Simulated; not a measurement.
## YSi₂Ru₂ from LDA upwards

The starting cell is an entry of the Crystallography Open Database (1983):

```
Y Si Ru
1.0
    -2.07785    2.07785    4.76855
     2.07785   -2.07785    4.76855
     2.07785    2.07785   -4.76855
Y Si Ru
1 2 2
Direct
  0.00000 0.00000 0.00000
  0.37500 0.37500 0.00000
  0.62500 0.62500 0.00000
  0.75000 0.25000 0.50000
  0.25000 0.75000 0.50000
```

Atoms and cell were relaxed at zero pressure with plane-wave PAW DFT (one set of PAW datasets, made under PBE, for all functionals; 420 eV, r2SCAN 500 eV; 8×8×8 Γ-centred mesh, fermi-dirac occupations of width 0.100 eV; no spin polarisation, no spin-orbit coupling, no dispersion correction), keeping the symmetry (I4/mmm, No. 139).

**Question.** What cells do LDA, PBEsol, PBE, r2SCAN give?

**Answer.** The relaxed conventional cells:

```
functional  a (Å)  c (Å)  volume (Å³/atom)
       LDA  4.108  9.442             15.93
    PBEsol  4.133  9.520             16.26
       PBE  4.175  9.604             16.74
    r2SCAN  4.165  9.543             16.56
 the entry  4.156  9.537             16.47
```

LDA gives the smallest volume and PBE the largest, 5.1 % more, the usual order, since LDA overbinds and PBE's gradient terms loosen the lattice. Against the entry's volume: LDA -3.3 %, PBEsol -1.3 %, PBE +1.7 %, r2SCAN +0.5 %. No verdict is drawn from this: the entry is old or was flagged in a check, so the entry may be off as well as the functionals.

Caveats: each relaxation keeps the start's symmetry, so a distorted cell may lie lower; computed cells are at 0 K with fixed nuclei, while the entry holds thermal expansion, often some tenths of a per cent in volume and more in soft crystals.

Time and hardware: 5 timed runs behind this (inputs of 5 atoms) took 18 to 50 s of wall time each (median 19 s), on 2 threads of Arm Neoverse V2. Launch command: `dft run input.yaml --threads 2 --pin off --max-ram 5632MiB --backend cpu --events-out ev --progress --plain --runs-dir out`. The hosts were shared with other jobs. The program was a development build.
